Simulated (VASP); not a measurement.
# AgBr (Fm-3m) in VASP: settings compared

The runs below take AgBr through band structure, evGW0 quasiparticle levels, G0W0 quasiparticle levels, single point, with r2SCAN, PBE, LDA, PBE+dDsC, r2SCAN-EpsX.

Program: VASP 6.6.1. These are calculated values, not measurements. Logs are shortened: lines on timing, memory, paths and dates and some standing lists are left out, and cuts for length are marked.

## (1) The crystal as given

The structure is cubic, space group Fm-3m (No. 225). The conventional cell has a = 5.740 Å, b = 5.740 Å, c = 5.740 Å, α = 90.00°, β = 90.00°, γ = 90.00°. Ag (site symmetry m-3m) has 6 Br at 2.87 Å as nearest neighbours. Br (site symmetry m-3m) is surrounded by 6 Ag at 2.87 Å.

## (2) Band structure, r2SCAN

Input file INCAR:

```
SYSTEM = AgBr
PREC = Accurate
ENCUT = 520
EDIFF = 1E-7
ISMEAR = 0
SIGMA = 0.02
LREAL = .False.
LASPH = .True.
NELM = 100
ALGO = Normal
ISIF = 2
LWAVE = .False.
LCHARG = .False.
LMAXMIX = 4
METAGGA = R2SCAN
LMIXTAU = .True.
NBANDS = 16
```

Input file KPOINTS:

```
regular mesh
0
Gamma
  8 8 8
  0 0 0
```

Input file POSCAR:

```
AgBr
1.0
    0.0000000000      2.8701500000      2.8701500000
    2.8701500000      0.0000000000      2.8701500000
    2.8701500000      2.8701500000      0.0000000000
Ag Br
1 1
Direct
    0.0000000000      0.0000000000      0.0000000000
    0.5000000000      0.5000000000      0.5000000000
```

Input file KPOINTS_OPT:

```
path GXWKGLUWLK,UX
10
line-mode
reciprocal
 0.0000000000  0.0000000000  0.0000000000  G
 0.5000000000  0.0000000000  0.5000000000  X

 0.5000000000  0.0000000000  0.5000000000  X
 0.5000000000  0.2500000000  0.7500000000  W

 0.5000000000  0.2500000000  0.7500000000  W
 0.3750000000  0.3750000000  0.7500000000  K

 0.3750000000  0.3750000000  0.7500000000  K
 0.0000000000  0.0000000000  0.0000000000  G

 0.0000000000  0.0000000000  0.0000000000  G
 0.5000000000  0.5000000000  0.5000000000  L

 0.5000000000  0.5000000000  0.5000000000  L
 0.6250000000  0.2500000000  0.6250000000  U

 0.6250000000  0.2500000000  0.6250000000  U
 0.5000000000  0.2500000000  0.7500000000  W

 0.5000000000  0.2500000000  0.7500000000  W
 0.5000000000  0.5000000000  0.5000000000  L

 0.5000000000  0.5000000000  0.5000000000  L
 0.3750000000  0.3750000000  0.7500000000  K

 0.6250000000  0.2500000000  0.6250000000  U
 0.5000000000  0.0000000000  0.5000000000  X
```

Potentials or basis: VASP PAW PBE potentials, release 64 (Ag, Br).

Run with:

```console
$ cat potpaw_PBE.64/Ag/POTCAR potpaw_PBE.64/Br/POTCAR > POTCAR
$ mpirun -np 1 vasp_std > vasp.out
```

OUTCAR:

```text
SYSTEM = AgBr
   PREC = Accurate
   ENCUT = 520
   EDIFF = 1E-7
   ISMEAR = 0
   LREAL = .False.
   LASPH = .True.
   NELM = 100
   ISIF = 2
   METAGGA = R2SCAN

 ion  position               nearest neighbor table
   1  0.000  0.000  0.000-   2 2.87   2 2.87   2 2.87   2 2.87   2 2.87   2 2.87
   2  0.500  0.500  0.500-   1 2.87   1 2.87   1 2.87   1 2.87   1 2.87   1 2.87

  LATTYP: Found a face centered cubic cell.
 ALAT       =     5.7403000000

  Lattice vectors:

 A1 = (   0.0000000000,   2.8701500000,   2.8701500000)
 A2 = (   2.8701500000,   0.0000000000,   2.8701500000)
 A3 = (   2.8701500000,   2.8701500000,   0.0000000000)

Analysis of symmetry for initial positions (statically):
=====================================================================
 Subroutine PRICEL returns:
 Original cell was already a primitive cell.

 Routine SETGRP: Setting up the symmetry group for a
 face centered cubic supercell.

 Subroutine GETGRP returns: Found 48 space group operations
 (whereof 48 operations were pure point group operations)
 out of a pool of 48 trial point group operations.

The static configuration has the point symmetry O_h .

Analysis of symmetry for dynamics (positions and initial velocities):
=====================================================================
 Subroutine PRICEL returns:
 Original cell was already a primitive cell.

 Routine SETGRP: Setting up the symmetry group for a
 face centered cubic supercell.

 Subroutine GETGRP returns: Found 48 space group operations
 (whereof 48 operations were pure point group operations)
 out of a pool of 48 trial point group operations.

The dynamic configuration has the point symmetry O_h .

 Subroutine INISYM returns: Found 48 space group operations
 (whereof 48 operations are pure point group operations),
 and found     1 'primitive' translations

----------------------------------------------------------------------------------------

                                     Primitive cell

  volume of cell :      47.2872

  direct lattice vectors                    reciprocal lattice vectors
     0.000000000  2.870150000  2.870150000    -0.174206923  0.174206923  0.174206923
     2.870150000  0.000000000  2.870150000     0.174206923 -0.174206923  0.174206923
     2.870150000  2.870150000  0.000000000     0.174206923  0.174206923 -0.174206923

  length of vectors
     4.059005056  4.059005056  4.059005056     0.301735242  0.301735242  0.301735242

[... 79 lines left out ...]
   NELM   =    100;   NELMIN=  2; NELMDL= -5     # of ELM steps
   EDIFF  = 0.1E-06   stopping-criterion for ELM
   LREAL  =      F    real-space projection
   EDIFFG = 0.1E-05   stopping-criterion for IOM
   NSW    =      0    number of steps for IOM
   IBRION =     -1    ionic relax: 0-MD 1-quasi-New 2-CG
   NFREE  =      0    steps in history (QN), initial steepest desc. (CG)
   ISIF   =      2    stress and relaxation
   ISYM   =      2    0-nonsym 1-usesym 2-fastsym
   POTIM  = 0.5000    time-step for ionic-motion
   TEBEG  =    0.0;   TEEND  =   0.0 temperature during run
   PSTRESS=    0.0 pullay stress
   NELECT =      18.0000    total number of electrons
   NUPDOWN=      -1.0000    fix difference up-down
   EMIN   =  10.00;   EMAX   =-10.00  energy-range for DOS
   EFERMI =   0.00;   METHOD = LEGACY
   ISMEAR =     0;   SIGMA  =   0.02  broadening in eV -4-tet -1-fermi 0-gaus
   EFERMI_NEDOS =   21; number of points for ismear=-14 and -15
   IALGO  =     38    algorithm
   IMIX   =      4    mixing-type and parameters
     AMIX     =   0.40;   BMIX     =  1.00
     AMIX_MAG =   1.60;   BMIX_MAG =  1.00
  volume/ion in A,a.u.               =      23.64       159.55
  Fermi-wavevector in a.u.,A,eV,Ry     =   1.186454  2.242074 19.152570  1.407674
  Thomas-Fermi vector in A             =   2.322627
   LORBIT       =      0    0 simple, 1 ext, 2 COOP (PROOUT), +10 PAW based schemes
   METAGGA = R2SCAN    functional components
   LHFCALC =     F    Hartree Fock is set to
   AEXX    =    0.0000 exact exchange contribution
   IVDW    =     0    specifies the selected vdW correction
   LEPSILON=     F    determine dielectric tensor
   LRPA    =     F    only Hartree local field effects (RPA)
 non-spin polarized calculation
 Gauss-broadening in eV      SIGMA  =   0.02
  energy-cutoff  :      520.00
  volume of cell :       47.29
 maximum number of plane-waves:      1287
   NGX = 15   NGY = 15   NGZ = 15

 number of electron      18.0000002 magnetization

 Free energy of the ion-electron system (eV)
  ---------------------------------------------------
  ext. energy  EPLUGINS =         0.00000000
  ---------------------------------------------------
  free energy    TOTEN  =       -35.51062684 eV

  energy without entropy =      -35.51062684  energy(sigma->0) =      -35.51062684

 E-fermi :   3.4114     XC(G=0): -10.3705

 val. band max:        3.3209087827   @ k =   0.5000   0.0000   0.0000
 cond. band min:       4.5667546703   @ k =   0.0000   0.0000   0.0000
 fundamental gap:      1.2458458877
 Fermi energy:         3.4114069597

 k-point     1 :       0.0000    0.0000    0.0000
  band No.  band energies     occupation
      1     -12.2883      2.00000
      2       0.5414      2.00000
      3       0.5414      2.00000
      4       0.5414      2.00000
      5       0.5483      2.00000
      6       0.5483      2.00000
[... 433 lines left out ...]
      3      -0.8470      2.00000
      4      -0.8179      2.00000
      5       0.7968      2.00000
      6       0.8497      2.00000
[... 8 lines left out ...]
     15      16.6566      0.00000
     16      18.3763      0.00000

 [... further k-points ...]

------------------------ aborting loop because EDIFF is reached ----------------------------------------

  FORCE on cell =-STRESS in cart. coord.  units (eV):
  Direction    XX          YY          ZZ          XY          YZ          ZX
  --------------------------------------------------------------------------------------
  -------------------------------------------------------------------------------------
  Total        0.3198902      0.3198902      0.3198902      0.0000000      0.0000000      0.0000000
  in kB       10.8384647     10.8384647     10.8384647      0.0000000      0.0000000      0.0000000
  external PRESSURE =      10.8384647 kB  Pullay stress =       0.0000000 kB

 VOLUME and BASIS-vectors are now :
 -----------------------------------------------------------------------------
  energy-cutoff  :      520.00
  volume of cell :       47.29
      direct lattice vectors                 reciprocal lattice vectors
     0.000000000  2.870150000  2.870150000    -0.174206923  0.174206923  0.174206923
     2.870150000  0.000000000  2.870150000     0.174206923 -0.174206923  0.174206923
     2.870150000  2.870150000  0.000000000     0.174206923  0.174206923 -0.174206923

 POSITION                                       TOTAL-FORCE (eV/Angst)
 -----------------------------------------------------------------------------------
      0.00000      0.00000      0.00000        -0.000000      0.000000     -0.000000
      2.87015      2.87015      2.87015         0.000000     -0.000000      0.000000
 -----------------------------------------------------------------------------------
    total drift:                               -0.000000      0.000000      0.000000

  FREE ENERGIE OF THE ION-ELECTRON SYSTEM (eV)
  ---------------------------------------------------
  free  energy   TOTEN  =       -35.5106268370 eV

  energy  without entropy=      -35.5106268370  energy(sigma->0) =      -35.51062684
```

OSZICAR:

```text
N       E                     dE             d eps       ncg     rms          rms(c)
DAV:   1     0.675199446652E+02    0.67520E+02   -0.84119E+03   928   0.102E+03
DAV:   2    -0.365105024533E+02   -0.10403E+03   -0.96256E+02  1128   0.222E+02
DAV:   3    -0.402254391150E+02   -0.37149E+01   -0.37041E+01  1136   0.440E+01
[... 46 lines left out ...]
DAV:   9    -0.437130830222E+03   -0.20707E-07      904
       N       E                     dE             ncg
DAV:   1     0.103853411551E+05   -0.72011E+04      416
DAV:   2     0.907827162380E+04   -0.13071E+04      504
DAV:   3     0.903771980583E+04   -0.40552E+02      544
DAV:   4     0.903748076700E+04   -0.23904E+00      528
DAV:   5     0.903747735069E+04   -0.34163E-02      576
DAV:   6     0.903747726945E+04   -0.81245E-04      528
DAV:   7     0.903747726719E+04   -0.22581E-05      568
DAV:   8     0.903747726713E+04   -0.54904E-07      432
```

Run time: 2.2 min. Hardware: 1 thread of Intel Xeon 6975P-C (Granite Rapids), shared host; peak memory 0.18 GiB.

What came out:

```
Free energy             : -35.5106 eV
Pressure                : 1.1 GPa
Band gap on the k mesh  : 1.25 eV, indirect (least direct gap 3.28 eV)
Band gap along the path : 1.25 eV, indirect (least direct gap 3.28 eV)
```

Levels at the corners of the path, in eV from the valence-band top:
| point | band 6 | band 7 | band 8 | band 9 | band 10 | band 11 | band 12 | band 13 |
| --- | --- | --- | --- | --- | --- | --- | --- | --- |
| Γ | -2.77 | -2.03 | -2.03 | -2.03 | 1.25 | 10.42 | 10.42 | 10.42 |
| X | -2.62 | -2.38 | -2.38 | -2.25 | 2.14 | 7.41 | 9.72 | 11.89 |
| X | -2.62 | -2.38 | -2.38 | -2.25 | 2.14 | 7.41 | 9.72 | 11.89 |
| W | -2.34 | -2.29 | -2.29 | -1.46 | 4.28 | 7.84 | 8.16 | 8.16 |
| W | -2.34 | -2.29 | -2.29 | -1.46 | 4.28 | 7.84 | 8.16 | 8.16 |
| K | -2.43 | -2.21 | -1.98 | -1.20 | 3.50 | 7.30 | 8.79 | 9.89 |
| K | -2.43 | -2.21 | -1.98 | -1.20 | 3.50 | 7.30 | 8.79 | 9.89 |
| Γ | -2.77 | -2.03 | -2.03 | -2.03 | 1.25 | 10.42 | 10.42 | 10.42 |
| Γ | -2.77 | -2.03 | -2.03 | -2.03 | 1.25 | 10.42 | 10.42 | 10.42 |
| L | -2.48 | -2.13 | 0.00 | 0.00 | 4.24 | 7.23 | 7.37 | 7.37 |
| L | -2.48 | -2.13 | 0.00 | 0.00 | 4.24 | 7.23 | 7.37 | 7.37 |
| U | -2.43 | -2.21 | -1.98 | -1.20 | 3.50 | 7.30 | 8.79 | 9.89 |
| U | -2.43 | -2.21 | -1.98 | -1.20 | 3.50 | 7.30 | 8.79 | 9.89 |
| W | -2.34 | -2.29 | -2.29 | -1.46 | 4.28 | 7.84 | 8.16 | 8.16 |
| W | -2.34 | -2.29 | -2.29 | -1.46 | 4.28 | 7.84 | 8.16 | 8.16 |
| L | -2.48 | -2.13 | 0.00 | 0.00 | 4.24 | 7.23 | 7.37 | 7.37 |
| L | -2.48 | -2.13 | 0.00 | 0.00 | 4.24 | 7.23 | 7.37 | 7.37 |
| K | -2.43 | -2.21 | -1.98 | -1.20 | 3.50 | 7.30 | 8.79 | 9.89 |
| U | -2.43 | -2.21 | -1.98 | -1.20 | 3.50 | 7.30 | 8.79 | 9.89 |
| X | -2.62 | -2.38 | -2.38 | -2.25 | 2.14 | 7.41 | 9.72 | 11.89 |

Caveat: the PAW data sets were made with another functional, which shifts forces and pressure a little. r2SCAN opens gaps a little over a GGA but as a rule still falls short of measured ones.

[end of part 1 of 3]
